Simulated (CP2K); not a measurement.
# Bi2TeSe2 (Skippenite) under changes of volume

One of the cells (29.435 Å³/atom); the others are scaled copies at fixed shape and fractional positions:

```xyz
5
Lattice="10.0081 0.0000 0.0000 9.1339 4.0906 0.0000 9.1339 1.9519 3.5949" Properties=species:S:1:pos:R:3 pbc="T T T"
Bi   17.0204    3.6373    2.1639
Bi   11.2555    2.4053    1.4310
Te    0.0000    0.0000    0.0000
Se   22.2928    4.7639    2.8342
Se    5.9832    1.2786    0.7607
```

* Program: CP2K 2026.2
* Functional: PBE
* Potentials or basis: POTENTIAL_UZH Bi GTH-PBE-q5, Te GTH-PBE-q6, Se GTH-PBE-q6; TZVP-MOLOPT-PBE-GTH basis
* Density cutoff: 6123 eV
* k mesh: 7 × 7 × 7
* Occupations: fermi-dirac, width 0.05 eV
* Spin: no spin polarisation

```csv
volume (Å³/atom),energy over the lowest point (meV/atom),pressure (GPa),largest force (eV/Å)
27.669,124.41,10.7,2.029
28.257,88.74,8.7,1.983
28.846,?,?,?
29.435,37.14,5.4,1.898
30.023,19.93,4.0,1.859
30.612,7.72,2.7,1.821
31.201,0.00,1.5,1.785
```

Task: What does the run at 28.846 Å³/atom give?

Result: Energy over the lowest point 59.88 meV/atom; pressure 7.0 GPa; largest force 1.940 eV/Å.

Worked out: A Birch-Murnaghan fit of order 3 (a polynomial in V^(-2/3)) to the other rows has its minimum at 32.08 Å³/atom, just outside them, with B0 = V·E''(V) = 52 GPa and B' = 4.6 at fixed shape and positions, which overstates the stiffness. It gives 59.86 meV/atom at 28.846 Å³/atom, against the run's 59.88, and -dE/dV = 7.0 GPa, against 7.0.

Energies are extrapolated to zero smearing.

Caveats: with these potentials and basis sets, volumes of gold and of layered tellurides can stand 1.5 % and more from those of plane-wave programs; the basis of atomic orbitals isn't converged, which shifts pressures, moduli and gaps; forces of over 1 eV/Å show positions far from the minimum, so gaps and moduli don't describe the material at rest.

Cost: 7 timed runs behind this (PBE single point; inputs of 5 atoms) took 1.7 to 2.4 min of wall time each (median 2.1 min), on 2 MPI ranks of Intel Xeon 6975P-C (Granite Rapids). Launch command: `OMP_NUM_THREADS=1 mpirun -n 2 cp2k.psmp -i bi2tese2_eos.inp -o bi2tese2_eos.out`. The hosts were shared with other jobs, which can slow a run.
